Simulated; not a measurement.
# SbS2NCl6: the cost of one run

Program: an electronic-structure code. Level of theory: reference: DFT PBE, plane waves, PAW, scalar-relativistic, no spin polarisation. These are calculated values, not measurements.

## 1. The system as given

Symmetry: Immm, No. 71, orthorhombic system. The conventional cell has a = 7.091 Å, b = 8.000 Å, c = 9.327 Å, α = 90.00°, β = 90.00°, γ = 90.00°. N (site symmetry mmm) is surrounded by 2 S at 1.47 Å. S (site symmetry m2m) is surrounded by 1 N at 1.47 Å. Cl (site symmetry m2m) is surrounded by 1 Sb at 2.36 Å. Around Sb (site symmetry mmm) lie 6 Cl at 2.36 to 2.37 Å. Cl (site symmetry m) has 1 Sb at 2.37 Å as nearest neighbours.

Coordinates:

```
CELL_PARAMETERS angstrom
0.00000 0.00000 7.09144
4.66360 -4.00009 3.54572
4.66360 4.00009 -3.54572
ATOMIC_POSITIONS crystal
N 0.00000 0.50000 0.50000
S 0.18340 0.31660 0.68340
S 0.81660 0.68340 0.31660
Cl 0.29470 0.70530 0.29470
Cl 0.70530 0.29470 0.70530
Sb 0.00000 0.00000 0.00000
Cl 0.23890 0.17780 0.17780
Cl 0.23890 0.82220 0.82220
Cl 0.76110 0.17780 0.17780
Cl 0.76110 0.82220 0.82220
```

## 2. Baseline

File input.yaml:

```yaml
crystal:
  lattice:
    - [0.0, 0.0, 7.091441]
    - [4.6636, -4.000094, 3.54572]
    - [4.6636, 4.000094, -3.54572]
  atoms:
    - { symbol: "N", position: [0.0, 0.5, 0.5] }
    - { symbol: S, position: [0.1834, 0.3166, 0.6834] }
    - { symbol: S, position: [0.8166, 0.6834, 0.3166] }
    - { symbol: Cl, position: [0.2947, 0.7053, 0.2947] }
    - { symbol: Cl, position: [0.7053, 0.2947, 0.7053] }
    - { symbol: Sb, position: [0.0, 0.0, 0.0] }
    - { symbol: Cl, position: [0.2389, 0.1778, 0.1778] }
    - { symbol: Cl, position: [0.2389, 0.8222, 0.8222] }
    - { symbol: Cl, position: [0.7611, 0.1778, 0.1778] }
    - { symbol: Cl, position: [0.7611, 0.8222, 0.8222] }
  symmetry: { tolerance: 0.0003 }
kpoints:
  mp_grid: { grid: [4, 4, 4], shift: [0, 0, 0] }
magnetization:
  spin_polarized: false
scf:
  occupations: { method: fermi_dirac }
hamiltonian:
  pseudopotentials: { kind: paw }
  xc: pbe
basis:
  ecutwfc: 420
output:
  forces: true
  stress: true
  eigenvalues: true
```

Command:

```sh
> dft run input.yaml --threads 1 --pin off --max-ram 2560MiB --backend cpu --events-out ev --progress --plain --runs-dir out
```

**Question.** How long does this run take on 1 thread of Intel Xeon Platinum 8488C (Sapphire Rapids), shared host, and how much memory does it need?

About 15 s, with a peak of 0.62 GiB.
